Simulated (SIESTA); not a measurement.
Crystal: KNbO3.

```
Nb K O
1.0
     4.02918    0.00000    0.00000
     0.00000    4.02918    0.00000
     0.00000    0.00000    4.02918
Nb K O
1 1 3
Direct
  0.50000 0.50000 0.50000
  0.00000 0.00000 0.00000
  0.50000 0.50000 0.00000
  0.50000 0.00000 0.50000
  0.00000 0.50000 0.50000
```

Measurements of this composition are mostly on another form, of space group No. 38.

```yaml
Program: SIESTA 5.4.2
Task: single point
Functional: PBE
Potentials_or_basis: PseudoDojo 0.4 standard (PBE files)
Basis: DZP (energy shift 0.002 Ry; d shell added on K)
Grid_cutoff: 800 Ry
Energy_shift: 0.002 Ry
k_mesh: 7 × 7 × 7
Occupations: fermi-dirac, width 0.05 eV
Spin: no spin polarisation
```

On this cell: pressure 3.2 GPa; largest force zero by symmetry; band gap on the k mesh 1.28 eV, indirect (least direct gap 1.78 eV).

The same run follows on a disturbed copy (atoms moved at random, drawn with an rms of 0.05 Å):

```
Nb K O
1.0
     4.02918    0.00000    0.00000
     0.00000    4.02918    0.00000
     0.00000    0.00000    4.02918
Nb K O
1 1 3
Direct
  0.49842 0.49171 0.51247
  0.00548 0.00732 0.99458
  0.50461 0.49923 0.00112
  0.48537 0.00003 0.50695
  0.99989 0.50186 0.50330
```

Q: What does the disturbed cell give?

A: The energy moves by +2.7 meV/atom; pressure 3.4 GPa; largest force 0.337 eV/Å; band gap on the k mesh 1.33 eV, indirect (least direct gap 1.85 eV).

Forces on the atoms (eV/Å):
```
Nb   0.062 -0.056  0.053
K   -0.125 -0.186  0.222
O   -0.021  0.060 -0.001
O    0.247  0.161 -0.164
O   -0.163  0.023 -0.110
```

Stress tensor (GPa, compression positive):
```
 3.21 -0.02 -0.10
-0.02  3.40 -0.07
-0.10 -0.07  3.72
```

Caveats: semicore shells carry a single zeta, which can move pressures by several GPa and volumes by a few percent; an odd mesh through Γ misses points on the zone boundary, where band edges often lie; the basis of atomic orbitals isn't converged, which shifts pressures, moduli and gaps.

Of two timed runs behind this (PBE single point; inputs of 5 atoms), the shorter took 2.1 min of wall time and the longer 2.3 min, on one thread of Intel Xeon Platinum 8488C (Sapphire Rapids). Launch command: `siesta < KNbO3.fdf > KNbO3.out 2>&1`. The hosts were shared with other jobs, which can slow a run.
